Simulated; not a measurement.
Space group Cmcm (No. 63). a = 4.279 Å, b = 11.399 Å, c = 4.551 Å, α = 90.00°, β = 90.00°, γ = 90.00°
```json
{"atom": "Sr", "site": "4c", "symmetry": "m2m", "x": "0.5000", "y": "0.6390", "z": "0.7500"}
{"atom": "Pd", "site": "4c", "symmetry": "m2m", "x": "0.5000", "y": "0.9286", "z": "0.7500"}
```

Equation of state of this SrPd structure (not necessarily the ground state), with shape and atoms relaxed at each volume where symmetry leaves them free. It has no gap at any of these volumes. Method: DFT PBE, scalar-relativistic, plane waves, PAW.

Plane waves to 420 eV, a k mesh through Γ of 10×10×10 on the computed 4-atom cell and Gaussian smearing (0.10 eV); no spin polarisation.

| V (Å³/atom) | E − E(largest V) (meV/atom) | P (GPa) |
| --- | --- | --- |
| 24.422 | 32.89 | 6.62 |
| 25.255 | 4.13 | 4.54 |
| 26.087 | -14.64 | 2.77 |
| 26.920 | -24.93 | 1.27 |
| 27.752 | -28.04 | 0.00 |
| 28.585 | -25.10 | -1.07 |
| 29.417 | -17.08 | -1.96 |
| 30.528 | 0.00 | -2.90 |

Problem. Fit a third-order Birch–Murnaghan equation to E(V).

Solution. V0 = 27.74 Å³/atom, B0 = 39 GPa, B0' = 4.7.

Cost: 8 runs of about 16 core-minutes in all, on AMD EPYC 7R13 Processor (Zen 3) (shared hosts).